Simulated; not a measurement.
## GaAs: the effect of functional

Crystal: GaAs.

```xyz
4
Lattice="3.9668 0.0000 0.0000 -1.9834 3.4353 0.0000 0.0000 0.0000 6.5419" Properties=species:S:1:pos:R:3 pbc="T T T"
As    1.9834    1.1451    5.7177
As    0.0000    2.2902    2.4468
Ga    1.9834    1.1451    3.2708
Ga    0.0000    2.2902    6.5418
```

Measurements of this composition are mostly on another form, of space group No. 216.

The cell isn't the ideal one: volume scaled by 0.98.

Alike in all runs:

* Program: an electronic-structure code
* Task: single point
* Potentials or basis: all-electron LAPW, scalar-relativistic
* Basis error allowed: 0.002 eV/atom
* k mesh: 8 × 8 × 4
* Occupations: fermi-dirac, width 0.05 eV
* Spin: no spin polarisation

| functional | cutoff | gap on the mesh (eV) | pressure (GPa) | largest force (eV/Å) |
| --- | --- | --- | --- | --- |
| LDA | 296 eV (chosen from the basis error) | 0.39 | -1.0 | 0.01 |
| PBEsol | 296 eV (chosen from the basis error) | ? | ? | ? |
| r2SCAN | 295 eV (chosen from the basis error) | 1.14 | 1.6 | 0.02 |

What does the run with functional PBEsol give?

gap on the mesh 0.55 eV; pressure 1.1 GPa; largest force 0.01 eV/Å.

A k mesh can miss the band edges.

Wall times with 4 atoms in the input: LDA single point, 43 s; PBEsol single point, 44 s; r2SCAN single point, 47 s. They ran on 2 threads of Arm Neoverse V1. This isn't a like-for-like benchmark. The hosts were shared, and the program was a development build.
